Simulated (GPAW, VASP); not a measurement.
Given: the input of a run of GPAW 26.7.0 (ASE script) on ZrO2. Measurements of this composition are mostly on another form, of space group No. 14.

File run.py:

```python
from ase.dft.bandgap import bandgap
from ase.io import read, write
from ase.units import GPa
from gpaw import GPAW, PW

atoms = read('ZrO2.xyz')

calc = GPAW(mode=PW(800),
            xc='PBE',
            kpts={'size': (4, 4, 4), 'gamma': True},
            occupations={'name': 'fermi-dirac', 'width': 0.05},
            setups={'Zr': ':d,2.0'},
            nbands=82,
            convergence={'density': 1e-05, 'energy': 1e-05},
            maxiter=150,
            txt='gpaw.txt')
atoms.calc = calc
energy = atoms.get_potential_energy()
forces = atoms.get_forces()
stress = atoms.get_stress()
calc.write('gs.gpw')
write('result.traj', atoms)
print(f'Energy: {energy:.6f} eV')
print('Forces (eV/A):')
print(forces.round(4))
print('Stress (GPa):', (stress / GPa).round(3))
print('Fermi level:', round(calc.get_fermi_level(), 4), 'eV')
print(f'Gap: {bandgap(calc)[0]:.4f} eV, direct: {bandgap(calc, direct=True)[0]:.4f} eV')
```

Contents of ZrO2.xyz:

```xyz
12
Lattice="5.2600000000 0.0000000000 0.0000000000 0.0000000000 5.0680000000 0.0000000000 0.0000000000 0.0000000000 5.0770000000" Properties=species:S:1:pos:R:3 pbc="T T T"
Zr     2.7878000000      3.7148440000      1.2692500000
Zr     2.4722000000      1.3531560000      3.8077500000
Zr     0.1578000000      1.3531560000      1.2692500000
Zr     5.1022000000      3.7148440000      3.8077500000
O      3.8345400000      2.3464840000      2.5385000000
O      1.4254600000      2.7215160000      0.0000000000
O      1.2045400000      2.7215160000      2.5385000000
O      4.0554600000      2.3464840000      0.0000000000
O      4.5288600000      4.7233760000      2.0003380000
O      0.7311400000      0.3446240000      4.5388380000
O      1.8988600000      0.3446240000      2.0003380000
O      3.3611400000      4.7233760000      4.5388380000
```

Potentials or basis: GPAW PAW data sets (gpaw-data 1.2.1), pw.

Run with:

```sh
$ OMP_NUM_THREADS=1 python run.py
```

Task: Set up the same calculation for VASP 6.6.1. Potentials or basis there: PBE PAW files O, Zr_sv, 520 eV.

Result: As run (cutoffs and basis follow the program's own potentials, and thresholds, step limits or extra output files can differ):

The input INCAR:

```
PREC = Accurate
ENCUT = 520
EDIFF = 1E-7
ISMEAR = -1
SIGMA = 0.05
LREAL = F
LASPH = T
NELM = 100
ALGO = Normal
ISIF = 2
LWAVE = F
LCHARG = F
LMAXMIX = 4
LDAU = T
LDAUTYPE = 2
LDAUL = 2 -1
LDAUU = 2 0
LDAUJ = 0 0
LDAUPRINT = 1
GGA = PE
```

Contents of KPOINTS:

```
Automatic mesh
0
Gamma
  4 4 4
```

The input POSCAR:

```
ZrO2
1.0
    5.2600000000      0.0000000000      0.0000000000
    0.0000000000      5.0680000000      0.0000000000
    0.0000000000      0.0000000000      5.0770000000
Zr O
4 8
Direct
    0.5300000000      0.7330000000      0.2500000000
    0.4700000000      0.2670000000      0.7500000000
    0.0300000000      0.2670000000      0.2500000000
    0.9700000000      0.7330000000      0.7500000000
    0.7290000000      0.4630000000      0.5000000000
    0.2710000000      0.5370000000      0.0000000000
    0.2290000000      0.5370000000      0.5000000000
    0.7710000000      0.4630000000      0.0000000000
    0.8610000000      0.9320000000      0.3940000000
    0.1390000000      0.0680000000      0.8940000000
    0.3610000000      0.0680000000      0.3940000000
    0.6390000000      0.9320000000      0.8940000000
```

Potentials or basis: VASP PAW PBE potentials, release 64 (Zr_sv, O).

Launch:

```console
$ cat potpaw_PBE.64/Zr_sv/POTCAR potpaw_PBE.64/O/POTCAR > POTCAR
$ mpirun -np 1 vasp_std > vasp.out
```

Both were run:

|  | GPAW | VASP |
| --- | --- | --- |
| Pressure | 8.5 GPa | 11.3 GPa |
| Largest force | 0.209 eV/Å | 0.242 eV/Å |

How U acts hangs on each program's projectors.

Pressure is positive in compression.

Wall times: PBE+U single point in GPAW, 8.7 min on one thread of Arm Neoverse V2. Each time covers all that its run computed. The hosts were shared, so the times are rough.
